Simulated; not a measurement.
Crystal: MnRh.

```xyz
2
Lattice="3.0440 0.0000 0.0000 0.0000 3.0440 0.0000 0.0000 0.0000 3.0440" Properties=species:S:1:pos:R:3 pbc="T T T"
Rh    1.5220    1.5220    1.5220
Mn    0.0000    0.0000    0.0000
```

Program: an electronic-structure code. Alike in all runs: task single point; potentials or basis built-in PAW; spin collinear, ferromagnetic start; cell as given; k mesh 5 × 5 × 5; cutoff (eV) 420; smearing fermi-dirac 0.05 eV; the mesh is coarse, so values aren't converged.

Task: Order these runs on this cell by their pressure, lowest first.
A. level B3LYP
B. level PBE0
C. level PBEsol0

Result: C (-6.5 GPa), B (-0.7 GPa), A (5.0 GPa).

Caveats: all runs use coarse meshes; the magnetic or orbital state may not be the lowest; the PAW data sets come from PBE, with cores solved anew for the run's functional, which leaves a small shift of forces and pressure; the thresholds are loose for stress.

Time and hardware: 3 timed runs behind this (inputs of 2 atoms) took 24 to 32 s of wall time each, on one NVIDIA H100 GPU, with 2 threads of AMD EPYC 7R13 (Zen 3). The hosts were shared, so the times are rough. The program was a development build.
